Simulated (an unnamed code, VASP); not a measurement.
# Two plane-wave programs on EuS

The input INCAR:

```
PREC = Accurate
ENCUT = 520
EDIFF = 1E-7
ISMEAR = -1
SIGMA = 0.05
LREAL = False
LASPH = True
NELM = 100
ALGO = Normal
ISIF = 2
LWAVE = False
LCHARG = False
ISPIN = 2
MAGMOM = 7 0
LORBIT = 11
LMAXMIX = 6
GGA = PE
NBANDS = 22
```

The input KPOINTS:

```
regular mesh
0
Gamma
  8 8 8
```

The input POSCAR:

```
EuS
1.0
    0.0000000000      3.0369167916      3.0369167916
    3.0369167916      0.0000000000      3.0369167916
    3.0369167916      3.0369167916      0.0000000000
Eu S
1 1
Direct
    0.0000000000      0.0000000000      0.0000000000
    0.5000000000      0.5000000000      0.5000000000
```

input.yaml

```yaml
crystal:
  lattice:
    - [0.0, 3.0369167916, 3.0369167916]
    - [3.0369167916, 0.0, 3.0369167916]
    - [3.0369167916, 3.0369167916, 0.0]
  atoms:
    - { symbol: Eu, position: [0.0, 0.0, 0.0], spin: 7.0 }
    - { symbol: S, position: [0.5, 0.5, 0.5] }
hamiltonian:
  xc: pbe
  pseudopotentials: { kind: paw }
magnetization:
  spin_polarized: true
kpoints:
  mp_grid: { grid: [8, 8, 8] }
scf:
  occupations: { method: fermi_dirac, width: 0.05 }
output:
  forces: true
  stress: true
  eigenvalues: true
```

Change from the starting cell: volume scaled by 1.06.

Alike in both runs: task single point; functional PBE; k mesh 8 × 8 × 8; occupations fermi-dirac, width 0.05 eV; collinear spin, ferromagnetic start.

|  | VASP | unnamed code |
| --- | --- | --- |
| version | VASP 6.6.1 | unnamed code |
| potentials or method | VASP PAW PBE potentials, release 64 (Eu, S) | unnamed-code PAW |
| plane-wave cutoff (eV) | 520 | 420 |
| valence electrons in the cell | 23 | 23 |

```tsv
	VASP	unnamed code	unnamed code less VASP
gap on the k mesh at the Fermi level (eV)	none	none	-
pressure (GPa)	-4.9	-4.6	+0.33
net moment per atom (μB)	3.49	3.50	+0.001
size of the moment on the site where the two differ most (μB)	6.61	6.80	+0.189
```

Site moments also hang on the region over which each program counts them. A gap of «none» marks a metal or a gap that the smearing closes. With one functional, cell and mesh, what is left measures potentials, basis and numerics.

Caveats: spin-orbit coupling is left out, which moves the levels of the heavy elements; a cell with one magnetic atom can't hold antiferromagnetic order, which such compounds often take; without U or exact exchange the f levels are misplaced, which can close gaps and shift moments and volumes. The state reached can hang on the start; a lower one may exist.

Time and hardware:

- unnamed code: 8.4 s of wall time on 1 thread of an Intel Xeon at 2.3 GHz, started by `dft run input.yaml --threads 1 --pin off --max-ram 3584MiB --backend cpu --events-out ev --progress --plain --runs-dir out`.

Each time is that of a single run on a host shared with other jobs, which can slow it. A run may also have computed things that aren't shown. The unnamed code was a development build.
